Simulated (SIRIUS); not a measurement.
**MnSe under changes of volume**

One of the cells (25.135 Å³/atom); the others are scaled copies at fixed shape and fractional positions:

```
Se Mn
1.0
     0.00000    2.92927    2.92927
     2.92927    0.00000    2.92927
     2.92927    2.92927    0.00000
Se Mn
1 1
Direct
  0.75000 0.75000 0.75000
  0.00000 0.00000 0.00000
```

| Property | Result |
| --- | --- |
| Program | SIRIUS 7.12.0 |
| Functional | PBEsol |
| Potentials or basis | all-electron FP-LAPW |
| Cutoff | 201 eV |
| Basis | apw+lo standard |
| k mesh | 8 × 8 × 8 |
| Occupations | fermi-dirac, width 0.05 eV |
| Spin | collinear spin, ferromagnetic start |
| Starting moments | [0.0, 4.0] μB |

| volume (Å³/atom) | energy over the lowest point (meV/atom) | moment (μB per cell) |
| --- | --- | --- |
| 23.164 | 8.33 | 4.68 |
| 23.656 | 3.23 | 4.75 |
| 24.149 | 0.00 | 4.82 |
| 25.135 | 2.37 | 4.89 |
| 25.628 | 7.40 | 4.92 |
| 26.121 | ? | ? |

Problem. What does the run at 26.121 Å³/atom give?

Solution. Energy over the lowest point 14.50 meV/atom; moment 4.95 μB per cell.

Worked out: A Birch-Murnaghan fit of order 3 (a polynomial in V^(-2/3)) to the other rows has its minimum at 24.45 Å³/atom with B0 = V·E''(V) = 43 GPa (rough, since the energies scatter). It gives 15.40 meV/atom at 26.121 Å³/atom, against the run's 14.50. A parabola through the other rows of the moment, of slope 0.00343 μB per Å³/atom there, extrapolates to 4.93 μB, against the run's 4.95.

Energies are extrapolated to zero smearing.

Caveats: a cell with one magnetic atom can't hold antiferromagnetic order, which such compounds often take.

Cost: 6 timed runs behind this (PBEsol equation of state; inputs of 2 atoms) needed 1.9 to 2.2 min of wall time each (median 2 min), on one thread of Arm Neoverse V1. The hosts were shared, so the times are rough.
